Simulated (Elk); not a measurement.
## TlBr in Elk: tuning threads

The system is TlBr.

```xyz
2
Lattice="0.0000 3.3420 3.3420 3.3420 0.0000 3.3420 3.3420 3.3420 0.0000" Properties=species:S:1:pos:R:3 pbc="T T T"
Tl    0.0000    0.0000    0.0000
Br    3.3420    3.3420    3.3420
```

The cell comes from a database or a generator and needn't be the stable form of this composition.

```yaml
Program: Elk 11.2.3 (patched build)
Task: tuning run
Functional: PBE
Potentials_or_basis: APW+lo
rgkmax: 8
k_mesh: 7 × 7 × 7
Occupations: fermi-dirac, width 0.05 eV
Spin: no spin polarisation
```

These are the settings of the first run; the series varies threads, with any setting tied to it.

Hardware: Arm Neoverse N1.

```csv
threads,energy less the last converged row (meV/atom),SCF cycles,wall time (s),peak memory (GiB)
56,0.00,17,7.2,0.63
32,0.00,17,7.1,0.49
16,0.00,17,8.1,0.31
8,0.00,17,9.5,0.2
4,0.00,17,13,0.14
2,0.00,17,21,0.11
1,0.00,17,38,0.1
```

Fastest here: 32 (7.1 s), level within noise with 56, 16; slowest of those that converged: 1 (38 s). These are single runs, one after another on one machine, so differences under about a fifth mean little.
